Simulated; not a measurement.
**Tl, hcp: geometry optimisation**

The calculation used an electronic-structure code, DFT, LDA (PW92), plane waves (420 eV) with PAW, scalar-relativistic. (PAW data from PBE, frozen cores regenerated.)

k-point mesh 11×11×6, Fermi-Dirac smearing 0.1 eV, no spin polarisation. Cell and atoms relax.

Starting structure:

```yaml
crystal:
  lattice:
    - [3.4380020186, 0.0, 0.0]
    - [-1.7190010093, 2.9773970864, 0.0]
    - [0.0, 0.0, 5.478]
  atoms:
    - { symbol: Tl, position: [0.3333333333, 0.6666666667, 0.25] }
    - { symbol: Tl, position: [0.6666666667, 0.3333333333, 0.75] }
hamiltonian:
  xc: lda
  pseudopotentials:
    kind: paw
    paw:
      Tl: "pseudopotentials/Tl.paw"
basis:
  ecutwfc: 420
  fft_grid_basis: typed
kpoints:
  mp_grid: { grid: [11, 11, 6], shift: [0, 0, 0] }
magnetization:
  spin_polarized: false
scf:
  occupations: { method: fermi_dirac, width: 0.1 }
relax:
  max_steps: 60
  f_tol: 0.01
  cell: {}
```

**Question.** What cell does the relaxation end in?

**Answer.** P6_3/mmc with a = 3.401 Å, c = 5.443 Å (c/a = 1.600); 27.27 Å³ per atom against 28.04 at the start (-2.7 %).

**Question.** How much energy does the relaxation gain?

**Answer.** 2.7 meV per atom.

A run of the calculation behind this (2 atoms in its input) took 3 s on 4 threads (processor not recorded). The program was a development build.
